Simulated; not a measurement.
# TiSi2 (Cmcm) in the unnamed code: a series of runs, part 2 of 2

The unnamed code. The steps go on from the part before.

### Step 3. Relaxation of cell and atoms, PBEsol

Input file input.yaml:

```yaml
crystal:
  lattice:
    - [1.765105025, -6.759281535, 0.0]
    - [1.765105025, 6.759281535, 0.0]
    - [0.0, 0.0, 3.56517397]
  atoms:
    - { symbol: Ti, position: [0.10311808, 0.89688192, 0.25] }
    - { symbol: Ti, position: [0.89688192, 0.10311808, 0.75] }
    - { symbol: Si, position: [0.75031482, 0.24968518, 0.25] }
    - { symbol: Si, position: [0.24968518, 0.75031482, 0.75] }
    - { symbol: Si, position: [0.44174855, 0.55825145, 0.25] }
    - { symbol: Si, position: [0.55825145, 0.44174855, 0.75] }
hamiltonian:
  xc: pbesol
  pseudopotentials: { kind: paw, source: jth, xc_functional: pbe }
kpoints:
  mp_grid: { grid: [8, 8, 8] }
scf:
  occupations: { method: fermi_dirac, width: 0.05 }
output:
  forces: true
  stress: true
  eigenvalues: true
relax:
  f_tol: 0.01
  max_steps: 40
  cell: { stress_tol: 0.05 }
```

Potentials or basis: JTH PAW.

Run with:

```
dft run input.yaml --threads 2 --pin off --max-ram 5632MiB --backend cpu --events-out ev --progress --plain --runs-dir out
```

What it wrote:

```text
Warning: the checks of this Ti dataset prove no rule for summing its radial tables, as where they were carried onto another mesh than they were made on, and Gregory's rule is taken, under which a leading mesh point left out moves its sums only by what lay on the interval it spanned. That does not make them correct, and they differ from Quantum ESPRESSO's on this file; a re-export a fraction of a mesh step off can move them. hamiltonian.pseudopotentials.radial_quadrature: simpson_from_first_knot sums it by `pw.x`'s rule; on a PAW file no value gives `pw.x`'s numbers. What more to know: hamiltonian.pseudopotentials.radial_quadrature, in the input reference
Warning: the checks of this Si dataset prove no rule for summing its radial tables, as where they were carried onto another mesh than they were made on, and Gregory's rule is taken, under which a leading mesh point left out moves its sums only by what lay on the interval it spanned. That does not make them correct, and they differ from Quantum ESPRESSO's on this file; a re-export a fraction of a mesh step off can move them. hamiltonian.pseudopotentials.radial_quadrature: simpson_from_first_knot sums it by `pw.x`'s rule; on a PAW file no value gives `pw.x`'s numbers. What more to know: hamiltonian.pseudopotentials.radial_quadrature, in the input reference
Warning: RAYON_NUM_THREADS=2 ignored (pool sized by the plan → 2); use --threads N
Engine: dft, x86_64-unknown-linux-gnu
Pseudopotentials: kind: paw
Pseudopotential: Ti, paw, valence charge 12, recommended cutoff 1230 eV (normal), Ti.paw
Pseudopotential: Si, paw, valence charge 4, recommended cutoff 390 eV (normal), Si.paw
Functional definition: PBEsol
[... 133 lines left out ...]
--- Relaxed structure (4 steps of the walk, 4 accepted, 1 SCFs on fresh bases) ---
  F+E_penalty+E_count = -7436.97744926 eV   max|allowed force component| = 7.556e-3 eV/Å   (the final SCF, on the basis selected at the relaxed cell)
  cell:  # Å, volume = 83.5681 Å³
    - [1.7589248184555226, -6.681837477496564, 0.0]
    - [1.7589248184555226, 6.681837477496564, 0.0]
    - [0.0, 0.0, 3.5552275836568983]
  atoms:
    - { symbol: Ti, position: [0.10257583753083988, 0.8974241624691601, 0.24999999999999997] }
    - { symbol: Ti, position: [0.8974241624691601, 0.10257583753083988, 0.7499999999999998] }
    - { symbol: Si, position: [0.7504354323710918, 0.24956456762890838, 0.24999999999999997] }
    - { symbol: Si, position: [0.24956456762890838, 0.7504354323710918, 0.7499999999999998] }
    - { symbol: Si, position: [0.4400796223549967, 0.5599203776450032, 0.24999999999999997] }
    - { symbol: Si, position: [0.5599203776450032, 0.4400796223549967, 0.7499999999999998] }
```

It took 4.7 min on 2 threads of AMD EPYC (Zen 3), shared host; peak memory 1.5 GiB.

What came out:

```
Free energy                            : -7436.9774 eV
Relaxed volume                         : 13.93 Å³/atom
Relaxed cell                           : a = 6.909 Å, b = 6.909 Å, c = 3.555 Å, α = 90.00°, β = 90.00°, γ = 150.50°
Space group after relaxing (to 0.05 Å) : Cmcm (No. 63)
Energy gained by relaxing              : 2.5 meV/atom
Ionic steps                            : 5
Pressure after relaxing                : 0.0 GPa
Largest force after relaxing           : 0.008 eV/Å
Band gap on the k mesh                 : none (metal or under the smearing width)
```

Forces on the atoms (eV/Å):
```
Ti   0.000  0.002  0.000
Ti   0.000 -0.002  0.000
Si   0.000  0.000  0.000
Si   0.000  0.000  0.000
Si   0.000  0.008  0.000
Si   0.000 -0.008  0.000
```

Step by step:
| step | energy change (eV) | largest force (eV/Å) | volume (Å³) |
| --- | --- | --- | --- |
| 1 | 0.0000 | 0.1929 | 85.07 |
| 2 | -0.0137 | 0.0859 | 83.35 |
| 3 | -0.0149 | 0.0331 | 83.54 |
| 4 | -0.0150 | 0.0076 | 83.57 |
| 5 | -0.0149 | 0.0076 | 83.57 |

Final structure:
```
Ti Si
1.0
     1.75892   -6.68184    0.00000
     1.75892    6.68184    0.00000
     0.00000    0.00000    3.55523
Ti Si
2 4
Cartesian
  1.7589 5.3110 0.8888
  1.7589 -5.3110 2.6664
  1.7589 -3.3467 0.8888
  1.7589 3.3467 2.6664
  1.7589 0.8008 0.8888
  1.7589 -0.8008 2.6664
```

Levels at points of the mesh, in eV from the Fermi level:
| k point | band 17 | band 18 | band 19 | band 20 | band 21 | band 22 | band 23 | band 24 |
| --- | --- | --- | --- | --- | --- | --- | --- | --- |
| (0.00, 0.00, 0.00) | -2.22 | -2.06 | -2.04 | 0.44 | 0.80 | 0.81 | 0.89 | 1.32 |
| (0.00, 0.00, -0.50) | -1.68 | -1.68 | -0.04 | -0.04 | 0.99 | 0.99 | 1.53 | 1.53 |
| (0.00, -0.50, 0.00) | -1.77 | -1.40 | -0.67 | -0.60 | -0.58 | 1.21 | 1.49 | 1.65 |
| (0.00, -0.50, -0.50) | -3.19 | -3.19 | -2.52 | -2.52 | 1.77 | 1.77 | 1.89 | 1.89 |
| (-0.50, -0.50, 0.00) | -2.57 | -1.93 | -1.19 | 0.36 | 0.64 | 0.69 | 0.91 | 1.22 |
| (-0.50, -0.50, -0.50) | -2.13 | -2.13 | -0.91 | -0.91 | 0.52 | 0.52 | 1.67 | 1.67 |

Caveat: the plane-wave basis is chosen anew once the cell has moved, so the energies of steps on either side of that aren't comparable.

### Step 4. Relaxation of cell and atoms, PBEsol

Changes to input.yaml since step 3:

```diff
@@ -14,3 +14,3 @@
   xc: pbesol
-  pseudopotentials: { kind: paw, source: jth, xc_functional: pbe }
+  pseudopotentials: { kind: paw, source: dft }
 kpoints:
```

Potentials or basis: unnamed-code PAW earlier set.

Run with:

```
dft run input.yaml --threads 2 --pin off --max-ram 5632MiB --backend cpu --events-out ev --progress --plain --runs-dir out
```

Wall time 1.9 min (2 threads of AMD EPYC (Zen 3), shared host); peak memory 0.79 GiB.

Results (log left out):

```yaml
Free_energy: -7437.6794 eV
Relaxed_volume: 13.91 Å³/atom
Relaxed_cell: a = 6.902 Å, b = 6.902 Å, c = 3.555 Å, α = 90.00°, β = 90.00°, γ = 150.48°
Space_group_after_relaxing_to_0.05_Å: Cmcm (No. 63)
Energy_gained_by_relaxing: 2.9 meV/atom
Ionic_steps: 5
Pressure_after_relaxing: 0.0 GPa
Largest_force_after_relaxing: 0.009 eV/Å
Band_gap_on_the_k_mesh: none (metal or under the smearing width)
```

Forces in eV/Å, atoms in the order of the input:
```
Ti   0.000  0.003  0.000
Ti   0.000 -0.003  0.000
Si   0.000  0.000  0.000
Si   0.000  0.000  0.000
Si   0.000  0.009  0.000
Si   0.000 -0.009  0.000
```

The path:
```
step  energy change (eV)  largest force (eV/Å)  volume (Å³)
   1              0.0000                0.1999        85.07
   2             -0.0157                0.0896        83.21
   3             -0.0171                0.0360        83.42
   4             -0.0172                0.0092        83.44
   5             -0.0172                0.0092        83.44
```

Final structure:
```
Ti Si
1.0
     1.75843   -6.67392    0.00000
     1.75843    6.67392    0.00000
     0.00000    0.00000    3.55515
Ti Si
2 4
Direct
  0.10251 0.89749 0.25000
  0.89749 0.10251 0.75000
  0.75045 0.24955 0.25000
  0.24955 0.75045 0.75000
  0.44000 0.56000 0.25000
  0.56000 0.44000 0.75000
```

Levels at points of the mesh, in eV from the Fermi level:
```tsv
k point	band 16	band 17	band 18	band 19	band 20	band 21	band 22	band 23	band 24	band 25
(0.00, 0.00, 0.00)	-2.54	-2.21	-2.06	-2.03	0.43	0.80	0.81	0.88	1.31	1.35
(0.00, 0.00, -0.50)	-2.38	-1.68	-1.68	-0.04	-0.04	1.01	1.01	1.52	1.52	1.64
(0.00, -0.50, 0.00)	-2.54	-1.77	-1.39	-0.67	-0.60	-0.58	1.21	1.50	1.66	1.83
(0.00, -0.50, -0.50)	-4.10	-3.18	-3.18	-2.52	-2.52	1.77	1.77	1.90	1.90	2.53
(-0.50, -0.50, 0.00)	-2.63	-2.56	-1.92	-1.19	0.35	0.63	0.68	0.91	1.23	2.19
(-0.50, -0.50, -0.50)	-3.42	-2.13	-2.13	-0.91	-0.91	0.53	0.53	1.67	1.67	2.48
```

Caveat: the plane-wave basis is chosen anew once the cell has moved, so the energies of steps on either side of that aren't comparable; the PAW data sets come from PBE, with cores solved anew for the run's functional, which leaves a small shift of forces and pressure.

### Step 5. The runs side by side

```tsv
potentials or basis	cutoff (eV)	gap on the mesh (eV)	pressure (GPa)	relaxed volume (Å³/atom)	largest force (eV/Å)
Unnamed-code PAW	420	none	0.0	13.91	0.01
JTH PAW	1230	none	0.0	13.93	0.01
Unnamed-code PAW earlier set	740	none	0.0	13.91	0.01
```

Alike in all rows: task relaxation of cell and atoms; level PBEsol; no spin polarisation; cell relaxed; k mesh 8 × 8 × 8; smearing fermi-dirac 0.05 eV.

Caveats: the plane-wave basis is chosen anew once the cell has moved, so the energies of steps on either side of that aren't comparable; the PAW data sets come from PBE, with cores solved anew for the run's functional, which leaves a small shift of forces and pressure (some runs).

Total energies depend on the potentials used, so only differences within one code and one set of settings carry meaning.
